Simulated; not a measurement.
## Relativistic treatment of MgAu

```yaml
crystal:
  lattice:
    - [3.25900, 0.00000, 0.00000]
    - [0.00000, 3.25900, 0.00000]
    - [0.00000, 0.00000, 3.25900]
  atoms:
    - { symbol: Mg, position: [0.50000, 0.50000, 0.50000] }
    - { symbol: Au, position: [0.00000, 0.00000, 0.00000] }
```

Atoms are numbered in the order listed.

Conventional cell: a = 3.259 Å, b = 3.259 Å, c = 3.259 Å, α = 90.00°, β = 90.00°, γ = 90.00°. Mg (atom 1) has 8 Au at 2.82 Å as nearest neighbours. Au (atom 2) has 8 Mg at 2.82 Å as nearest neighbours.

The cell is COD entry 9008804, as deposited and not checked against the literature; nothing was relaxed.

One fixed cell is solved with PBE by LAPW (all electrons) under different relativistic treatments. Pressure is positive in compression.

The runs use a Γ-centred 13×13×13 k mesh, Fermi–Dirac smearing of 0.05 eV, basis error target 0.25 meV/atom, no spin polarisation.

| setting | P (GPa) | lowest level at Γ above −25 eV, from the valence-band top or, without a gap, the Fermi level (eV) |
| --- | --- | --- |
| scalar-relativistic | ? | -9.14 |
| non-relativistic | ? | -8.32 |
| with spin–orbit coupling | 2.96 | -9.09 |

Task: What belongs in the row "scalar-relativistic", column "P (GPa)"?

Result: 3.76.

Task: What belongs in the row "non-relativistic", column "P (GPa)"?

Result: 15.56.

Cost: 3 timed runs behind this (inputs of 2 atoms) needed 34 s to 6.5 min of wall time each, on one thread (processor not recorded). The program was a development build.
